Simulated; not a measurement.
Input and command of a calculation (plane waves; scalar-relativistic PAW potentials unless the input names others):

```yaml
crystal:
  lattice:
    - [2.6764994015, 0.0, 0.0]
    - [0.0, 2.6764994015, 0.0]
    - [0.0, 0.0, 2.6764994015]
  atoms:
    - { symbol: Be, position: [0.0, 0.0, 0.0] }
    - { symbol: Co, position: [0.5, 0.5, 0.5], spin: 0.47 }
basis:
  ecutwfc: 420
kpoints:
  mp_grid: { grid: [16, 16, 16] }
hamiltonian:
  xc: pbe
  hubbard: { sites: [{ species: Co, l: f, u_eff: 4.0 }] }
scf:
  occupations: { method: gaussian, width: 0.1 }
  max_iter: 60
output:
  forces: true
  eigenvalues: true
  stress: true
magnetization:
  spin_polarized: true
```

```bash
dft run input.yaml --threads 1 --pin off --max-ram 2560MiB --backend cpu --events-out ev --progress --plain --runs-dir out
```

Q: Will this input run?

A: The program refuses it, because of a U on a shell that isn't there (hamiltonian.hubbard: not typed → {"sites": [{"species": "Co", "l": "f", "u_eff": 4.0}]}). Without that key it is accepted.

Abridged log:
```
Error: inconsistent input (hamiltonian.hubbard.sites[].l, hamiltonian.hubbard.sites[].shell): the file of Co doesn't list 4f, and it can't be added: PBE doesn't bind the shell 4f of the free atom, whose level lies at +1.10 eV. Type an atom or ion with it (hamiltonian.pseudopotentials.projection_atoms), take another file or name another shell
```